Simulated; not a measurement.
# YSe (Fm-3m): a series of runs

Runs on YSe. Level: LDA+U. Tasks: band structure.

Program: an electronic-structure code. These are calculated values, not measurements. Logs are shortened: lines on timing, memory, paths and dates and some standing lists are left out, and cuts for length are marked.

### Step 1. The crystal as given

Symmetry: Fm-3m, No. 225, cubic system. The conventional cell has a = 5.703 Å, b = 5.703 Å, c = 5.703 Å, α = 90.00°, β = 90.00°, γ = 90.00°. Around Y (site symmetry m-3m) lie 6 Se at 2.85 Å. Around Se (site symmetry m-3m) lie 6 Y at 2.85 Å.

### Step 2. Band structure, LDA+U

input.yaml reads:

```yaml
crystal:
  lattice:
    - [0.0, 2.8515, 2.8515]
    - [2.8515, 0.0, 2.8515]
    - [2.8515, 2.8515, 0.0]
  atoms:
    - { symbol: "Y", position: [0.5, 0.5, 0.5] }
    - { symbol: Se, position: [0.0, 0.0, 0.0] }
hamiltonian:
  xc: lda
  pseudopotentials: { kind: paw }
  hubbard: { sites: [{ species: "Y", l: d, u_eff: 4.0 }] }
kpoints:
  mp_grid: { grid: [8, 8, 8] }
  band_path:
    path:
      - [[0.0, 0.0, 0.0], [0.5, 0.0, 0.5], [0.5, 0.25, 0.75], [0.375, 0.375, 0.75], [0.0, 0.0, 0.0], [0.5, 0.5, 0.5], [0.625, 0.25, 0.625], [0.5, 0.25, 0.75], [0.5, 0.5, 0.5], [0.375, 0.375, 0.75]]
      - [[0.625, 0.25, 0.625], [0.5, 0.0, 0.5]]
    npoints: 14
scf:
  occupations: { method: fermi_dirac, width: 0.05 }
  n_extra_bands: 6
output:
  forces: true
  stress: true
  eigenvalues: true
  fatbands: true
  write_density: true
  write_potential: true
  elf: true
  volumetric_format: npy
```

Potentials or basis: built-in PAW.

Run with:

```
$ dft run input.yaml --threads 2 --pin off --max-ram 5632MiB --backend cpu --events-out ev --progress --plain --runs-dir out
```

The program printed:

```text
Warning: RAYON_NUM_THREADS=2 ignored (pool sized by the plan → 2); use --threads N
Y: projections on atomic orbitals take those of the free atom [Ar 3d10] 4s2 4p6 4d1 5s2, of charge +0.00 (hamiltonian.pseudopotentials.projection_atoms); the dataset's partial waves leave at most 3.7e-6 of an orbital's norm unspanned inside its sphere
Se: projections on atomic orbitals take those of the free atom [Ar] 3d10 4s2 4p4, of charge +0.00 (hamiltonian.pseudopotentials.projection_atoms); the dataset's partial waves leave at most 2.3e-6 of an orbital's norm unspanned inside its sphere
scf.n_extra_bands = 6 over 14 filled bands (N_el = 27.0): the run solves 20 bands
Engine: dft, aarch64-unknown-linux-gnu
Pseudopotentials: kind: paw
Pseudopotential: Y, paw, valence charge 11, recommended cutoff 420 eV (normal), Y.paw
Pseudopotential: Se, paw, valence charge 16, recommended cutoff 420 eV (normal), Se.paw
Functional definition: SPW92
  exchange = slater_x
  correlation = pw_c
Crystal: 2 atoms, lattice volume = 46.371 Å³
Basis set: ecut = 420 eV, 893 PW (Γ)
Bands: 20, of which v1, the nominal top of the filled ones, is band 14 counted from 1 (13 counted from 0)
Symmetry: 48 space group operations
Space group: Fm-3m (ITA 225), of the structure as read, at distance tolerance 3.6e-5 Å
k-points: 29 of 512
Non-local potential: Y, projectors of the file, l = 0: 3, l = 1: 2, l = 2: 2, l = 3: 1
Non-local potential: Se, projectors of the file, l = 0: 2, l = 1: 2, l = 2: 3, l = 3: 1
PAW form: soft (Blöchl's): semilocal exchange-correlation on the pseudo side does not see the compensation charge
PAW frozen core: Y, regenerated for the run's functional, and the local potential with it (the file was generated under x = pbe(κ = 0.804, μ = 0.2195149727645171), c = pbe(β = 0.06672455060314922))
PAW frozen core: Se, regenerated for the run's functional, and the local potential with it (the file was generated under x = pbe(κ = 0.804, μ = 0.2195149727645171), c = pbe(β = 0.06672455060314922))
PAW one-centre angular grid: Y, 590 points (default); XC on 64 Gauss nodes
PAW one-centre angular grid: Se, 590 points (default); XC on 64 Gauss nodes
Initial density: superposition of atomic densities (chi_scale 0.1, normalization cell, long waves kept (reshape's long-wave potential 0.00 eV rms))
Initial wavefunctions: pseudopotential atomic-orbital guess
Functional: x = slater, c = lda
SCF iter   1: F=—  HF=-9129.298638 eV  |F-HF|=—  |Δ(HF+E_count)|=         —  Δρ=3.92e-2  dr2=8.41e-1  ethr=3.10e-3  ⟨swp⟩=5.8  Hψ=2686  notcnv=0
preconditioner: auto → Kerker (q_TF=auto, 2.493 Å⁻¹)  [metal: Δε(μ)=0.140 eV  Ē_g=9.680 eV  σ=0.050 eV  W_gap=0.48  n_scr=14 (ndim 8)  ℏωp=16.4 eV  f_vac=0.000  D(μ)=1.56/eV (n_scr^D=14)]
SCF iter   2: F=—  HF=-9129.252110 eV  |F-HF|=—  |Δ(HF+E_count)|=   4.65e-2  Δρ=2.25e-2  dr2=2.90e-1  ethr=3.10e-3  ⟨swp⟩=2.0  Hψ=958  notcnv=0  defer=26
SCF iter   3: F=—  HF=-9129.171509 eV  |F-HF|=—  |Δ(HF+E_count)|=   8.06e-2  Δρ=4.85e-3  dr2=1.11e-2  ethr=1.07e-3  ⟨swp⟩=3.2  Hψ=1112  notcnv=0  defer=26
SCF iter   4: F=—  HF=-9129.165421 eV  |F-HF|=—  |Δ(HF+E_count)|=   6.09e-3  Δρ=2.02e-3  dr2=1.24e-3  ethr=4.11e-5  ⟨swp⟩=2.0  Hψ=1105  notcnv=0  defer=26
SCF iter   5: F=—  HF=-9129.165337 eV  |F-HF|=—  |Δ(HF+E_count)|=   8.32e-5  Δρ=4.35e-4  dr2=1.13e-4  ethr=4.60e-6  ⟨swp⟩=2.8  Hψ=1048  notcnv=0  defer=26
SCF iter   6: F=—  HF=-9129.165322 eV  |F-HF|=—  |Δ(HF+E_count)|=   1.57e-5  Δρ=1.09e-4  dr2=8.57e-6  ethr=4.18e-7  ⟨swp⟩=2.5  Hψ=910  notcnv=0  defer=26
SCF iter   7: F=—  HF=-9129.165321 eV  |F-HF|=—  |Δ(HF+E_count)|=   3.18e-7  Δρ=1.45e-5  dr2=9.28e-8  ethr=3.70e-10  ⟨swp⟩=10.6  Hψ=3755  notcnv=0
SCF iter   8: F=-9129.165321 eV  HF=-9129.165321 eV  |F-HF|=8.37e-10  |Δ(HF+E_count)|=   1.27e-8  Δρ=2.14e-6  dr2=1.54e-9  ethr=3.44e-10  ⟨swp⟩=5.1  Hψ=2837  notcnv=0
SCF 1 converged in 8 iterations: F = -9129.165321 eV  dr2 = 1.54e-9
NSCF: frozen V_eff on 142 k-points
SCF converged after 8 iterations
Free energy (F): -9129.165321 eV
Harris-Foulkes:  -9129.165321 eV  (|F-HF|=8.37e-10)
Internal energy: -9129.154072 eV  (E = F + TS)
E sigma→0 (E₀):  -9129.159697 eV
Entropy (-TS):   -0.011250 eV (-5.625 meV/atom)
Fermi energy:    13.556427 eV
--- Per-component energies (eV) ---
  E_band       = -428.346137
  E_kinetic    = 429.342389
  E_local      = -2883.938038  (includes V_loc(G=0)·N_el)
  E_nonlocal   = -536.560853
  E_hartree    = 1351.499527
  E_xc         = -278.462708
  E_vxc        = -301.154616  (∫ρ·V_xc dr)
  E_hubbard    = 3.355601  (on-site DFT+U / exact-exchange correction)
  E_vhub       = 2.438327  (the Hubbard potential's part of the band-sum identity)
  E_paw        = -4550.516169  (= ΣΔE_a)
  E_vpaw       = 158.527855  (= ΣTr[D̂ρ^β])
  E_aug_tail   = -0.000596  (compensation charges beyond the density's cutoff)
  E_ewald      = -2666.420173
  E_core_change = 2.546948  (= ΣΔE_core)
  E_smearing   = -0.011250  (= −TS)
  E_closure    = -0.000000  (closes the sum)
  Σ components = -9129.165321   (vs F -9129.165321, Δ=0.00e0)
--- Forces (eV/Å), atoms counted from 1 ---
  atom   1  Y      0.00000000     0.00000000     0.00000000
  atom   2  Se     0.00000000    -0.00000000    -0.00000000
  max |Σ_I F_I| component: 3.54e-29 eV/Å
--- Stress (GPa, compression-positive) ---
        2.289326       0.000000      -0.000000
        0.000000       2.289326       0.000000
        0.000000      -0.000000       2.289326
  P = ⅓ Tr σ = 2.2893 GPa (22.893 kbar)
--- Band table (eV; the first three rows and the last of 29) ---
  k-point 0: bands = ["-35.8785", "-35.8785", "-35.8660", "-35.8660", "-35.8660", "-31.0619", "-11.0441", "-11.0441", "-11.0441", "-2.2231", "10.0106", "10.0106", "10.0106", "13.4580", "13.4580", "13.4580", "13.5565", "14.3641", "14.3641", "18.9846"]
  k-point 1: bands = ["-35.8786", "-35.8786", "-35.8661", "-35.8661", "-35.8661", "-31.0589", "-11.0885", "-11.0465", "-11.0465", "-2.0749", "9.0947", "9.6665", "9.6665", "13.4657", "13.7274", "13.7274", "14.6332", "14.9606", "14.9606", "19.5911"]
  k-point 2: bands = ["-35.8789", "-35.8789", "-35.8661", "-35.8661", "-35.8661", "-31.0484", "-11.1937", "-11.0527", "-11.0527", "-1.6970", "7.6782", "9.0497", "9.0497", "13.5969", "14.4023", "14.4023", "16.3712", "16.3812", "16.3812", "20.1253"]
  k-point 28: bands = ["-35.8798", "-35.8791", "-35.8660", "-35.8660", "-35.8660", "-31.0367", "-11.1863", "-11.1863", "-11.1355", "-1.1317", "7.9449", "8.0106", "8.0106", "14.3898", "14.3898", "15.5025", "16.4299", "16.8285", "20.1752", "20.3757"]
Occupation matrices written to <dir>
```

Run time: 3.8 s. Hardware: 2 threads of Arm Neoverse V1, shared host; peak memory 0.37 GiB.

What came out:

```
Free energy            : -9129.1653 eV
Pressure               : 2.3 GPa
Band gap on the k mesh : none (metal or under the smearing width)
```

Levels at the corners of the path, in eV from the Fermi level:
| point | band 11 | band 12 | band 13 | band 14 | band 15 | band 16 |
| --- | --- | --- | --- | --- | --- | --- |
| Γ | -3.55 | -3.55 | -3.55 | -0.10 | -0.10 | -0.10 |
| X | -6.10 | -4.46 | -4.46 | -2.00 | 1.70 | 1.90 |
| W | -5.61 | -5.55 | -5.55 | 0.83 | 0.83 | 1.95 |
| K | -5.87 | -5.82 | -4.83 | -0.52 | 2.49 | 2.68 |
| Γ | -3.55 | -3.55 | -3.55 | -0.10 | -0.10 | -0.10 |
| L | -7.34 | -5.14 | -5.14 | 0.99 | 2.28 | 2.37 |
| U | -5.87 | -5.82 | -4.83 | -0.52 | 2.49 | 2.68 |
| W | -5.61 | -5.55 | -5.55 | 0.83 | 0.83 | 1.95 |
| L | -7.34 | -5.14 | -5.14 | 0.99 | 2.28 | 2.37 |
| K | -5.87 | -5.82 | -4.83 | -0.52 | 2.49 | 2.68 |
| U | -5.87 | -5.82 | -4.83 | -0.52 | 2.49 | 2.68 |
| X | -6.10 | -4.46 | -4.46 | -2.00 | 1.70 | 1.90 |

Eigenvalues of the final occupation matrices:
```tsv
site	spin	trace	eigenvalues
site 1	1	1.07	0.20 0.20 0.23 0.23 0.23
```

Caveat: U without spin polarisation on a metal has little footing; the PAW data sets come from PBE, with cores solved anew for the run's functional, which leaves a small shift of forces and pressure.

### Step 3. Band structure, LDA+U

input.yaml: that of step 2 with these lines changed.

```diff
@@ -11,3 +11,3 @@
   pseudopotentials: { kind: paw }
-  hubbard: { sites: [{ species: "Y", l: d, u_eff: 4.0 }] }
+  hubbard: { sites: [{ species: "Y", l: d, u_eff: 5.0 }] }
 kpoints:
@@ -26,6 +26,2 @@
   eigenvalues: true
-  fatbands: true
-  write_density: true
-  write_potential: true
-  elf: true
-  volumetric_format: npy
+  fatbands: false
```

Potentials or basis: built-in PAW.

Run with:

```
$ dft run input.yaml --threads 2 --pin off --max-ram 5632MiB --backend cpu --events-out ev --progress --plain --runs-dir out
```

It took 2.9 s on 2 threads of Arm Neoverse V1, shared host; peak memory 0.36 GiB.

Results (log left out):

```
Free energy            : -9128.3343 eV
Pressure               : 3.8 GPa
Band gap on the k mesh : none (metal or under the smearing width)
```

Levels at the corners of the path, in eV from the Fermi level:
```csv
point,band 12,band 13,band 14,band 15,band 16,band 17
Γ,-3.70,-3.70,-0.20,-0.06,-0.06,-0.06
X,-4.62,-4.62,-1.94,1.48,1.97,3.28
W,-5.69,-5.69,0.84,0.84,1.85,2.86
K,-5.97,-4.94,-0.51,2.35,2.70,2.71
Γ,-3.70,-3.70,-0.20,-0.06,-0.06,-0.06
L,-5.21,-5.21,0.78,2.25,2.40,2.40
U,-5.97,-4.94,-0.51,2.35,2.70,2.71
W,-5.69,-5.69,0.84,0.84,1.85,2.86
L,-5.21,-5.21,0.78,2.25,2.40,2.40
K,-5.97,-4.94,-0.51,2.35,2.70,2.71
U,-5.97,-4.94,-0.51,2.35,2.70,2.71
X,-4.62,-4.62,-1.94,1.48,1.97,3.28
```

Eigenvalues of the final occupation matrices:
```
  site  spin  trace               eigenvalues
site 1     1   1.04  0.19 0.19 0.22 0.22 0.22
```

Caveat: U without spin polarisation on a metal has little footing; the PAW data sets come from PBE, with cores solved anew for the run's functional, which leaves a small shift of forces and pressure.
